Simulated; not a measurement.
**Convergence test, WO2**

Computed with an electronic-structure code, DFT PBEsol, scalar-relativistic, plane waves, PAW.

```
W O
1.0
     3.21256    0.00000    0.00000
     0.00000    4.83701    0.00000
    -3.17788    0.00000    4.80445
W O
2 4
Direct
  0.00000 0.50000 0.00000
  0.00000 0.00000 0.50000
  0.70766 0.69774 0.20405
  0.29234 0.19774 0.29595
  0.29234 0.30226 0.79595
  0.70766 0.80226 0.70405
```

```json
{
  "plane-wave cutoff": "420 eV",
  "Γ-centred k-mesh": "14×8×8",
  "occupation rule": "Gaussian smearing, 0.1 eV",
  "spin treatment": "unpolarised",
  "valence charge of the PAW sets": "W 14, O 6"
}
```

The atoms are held and the ratio of density to wavefunction cutoff is swept. Energies are extrapolated to zero smearing and count from the reference run, 9. The cell isn't necessarily relaxed at this level. Spin–orbit coupling is left out. Pressure is positive in compression.

```csv
ratio,ΔE (meV/atom),P (GPa),largest change of a force component (eV/Å)
2,-3.55,-25.24,0.004
3,?,?,?
9,0.00,-25.82,0.000
```

Question: Fill in the withheld rows.

Answer: The withheld rows:

| ratio | ΔE (meV/atom) | P (GPa) | largest change of a force component (eV/Å) |
| --- | --- | --- | --- |
| 3 | 0.09 | -25.83 | 0.000 |

Cost: 3 runs of about 2.3 core-minutes in all, on Intel Xeon Processor @ 2.70GHz (shared hosts).